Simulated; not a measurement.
# Ag3Sn: one candidate structure, part 4 of 4

Where does Ag3Sn go from the start given, structure reported for this formula (Pmmn, No. 59)?

DFT PBE, scalar-relativistic, plane waves, PAW. Earlier steps stand in the parts before.

**5. The same system, input altered**

File input.yaml:

```yaml
crystal:
  lattice:
    - [4.8869013075, 0.0, 0.0]
    - [0.0, 6.0412310181, 0.0]
    - [0.0, 0.0, 5.261861775]
  atoms:
    - { symbol: Ag, position: [0.0, 0.7489950855, 0.3370478767] }
    - { symbol: Ag, position: [0.0, 0.2510049145, 0.3370478767] }
    - { symbol: Ag, position: [0.5, 0.2489950855, 0.6629521233] }
    - { symbol: Ag, position: [0.5, 0.7510049145, 0.6629521233] }
    - { symbol: Ag, position: [0.5, 0.0, 0.1742854092] }
    - { symbol: Ag, position: [0.0, 0.5, 0.8257145908] }
    - { symbol: Sn, position: [0.0, 0.0, 0.8331305986] }
    - { symbol: Sn, position: [0.5, 0.5, 0.1668694014] }
basis:
  ecutwfc: 420
kpoints:
  mp_grid: { grid: [8, 6, 8] }
hamiltonian:
  xc: pbe
scf:
  max_iter: 80
output:
  forces: true
  eigenvalues: true
  stress: true
```

On the command line:

```sh
> dft run input.yaml --threads 1 --pin off --max-ram 2560MiB --backend cpu --events-out ev --progress --plain --runs-dir out
```

What it wrote:

```text
Error: YAML parse error: `scf.occupations.method` is required: fixed only where the cell keeps a band gap throughout the run, explicit beside scf.occupations.values (under evaluate: without them), else a smearing such as fermi_dirac (scf.occupations.width is optional; its entry in the input reference gives the default)
```

Run time: 0.02 s. Hardware: 1 thread of Arm Neoverse V1, shared host; peak memory 0.022 GiB.

**6. Reading the log**

The run ended at the input check. It says: «`scf.occupations.method` is required: fixed only where the cell keeps a band gap throughout the run, explicit beside scf.occupations.values (under evaluate: without them) ...»

In the input, scf.occupations.method is missing; scf.occupations.width is missing. A block that this kind of run needs isn't there.

Remedy: set scf.occupations.method to gaussian and scf.occupations.width to 0.1.

**7. Results**

The summary covers parts 1 to 4. Changes of volume or cell count from the first structure of part 1.

Formation energies count from the elements, computed with the same settings in runs not shown here.

```
                          quantity                                                                      value
                              cell  a = 4.887 Å, b = 6.041 Å, c = 5.262 Å, α = 90.00°, β = 90.00°, γ = 90.00°
                       space group                                                              Pmmn (No. 59)
                            volume                                                              19.42 Å³/atom
                   gap on the mesh                                                               none (metal)
formation energy from the elements                                                             -0.026 eV/atom
```

What this shows: The space group stayed Pmmn, and from the first guess the volume went from 18.49 to 19.42 Å³/atom. With -0.03 eV/atom it lies under the elements, which doesn't yet make it stable against other compounds of them.
